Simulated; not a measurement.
Runs of the program on LaN. Symmetry: P6_3mc, No. 186, hexagonal system. Conventional cell: a = 4.136 Å, b = 4.136 Å, c = 5.923 Å, α = 90.00°, β = 90.00°, γ = 120.00°. La (site symmetry 3m) is surrounded by 4 N at 2.44 to 2.46 Å. Around N (site symmetry 3m) lie 4 La at 2.44 to 2.46 Å. The cell comes from a database or a generator and needn't be the stable form of this composition.

```tsv
task	level	cutoff (eV)	points for each segment of the path	gap on the mesh (eV)	pressure (GPa)	V0 of scaled cells (Å³/atom)	B0 (GPa)	largest force (eV/Å)
band structure	r2SCAN	500	14	1.45	0.2	-	-	(b)
equation of state	LDA	420	-	-	-	20.93	107	-
equation of state	r2SCAN	500	-	-	-	21.98	(c)	-
band structure	LDA	420	14	(a)	-4.6	-	-	0.04
```

Alike in all rows: potentials or basis built-in PAW; no spin polarisation; cell as given; k mesh 8 × 8 × 5; smearing fermi-dirac 0.05 eV.

Fill in the values left out.

(a) 0.99; (b) 0.02; (c) 98.

Caveats: the PAW data sets come from PBE, with cores solved anew for the run's functional, which leaves a small shift of forces and pressure; the magnetic or orbital state may not be the lowest (some runs); spin-orbit coupling is left out, which moves the levels of the heavy elements (some runs); the cell was scaled at fixed shape and fractional positions, which overstates the stiffness of a crystal with free parameters, most of all of layers and chains (some runs).

A k mesh can miss the band edges, and the runs leave out spin-orbit coupling on La.

Not every run made on this cell is shown here.

Wall times with 4 atoms in the input: LDA band structure, 17 s; r2SCAN band structure, 26 s; LDA equation of state, 29 s; r2SCAN equation of state, 66 s. They ran on 2 threads of Arm Neoverse V1. The times give a sense of scale, and aren't a controlled comparison. The hosts were shared, and the program was a development build.
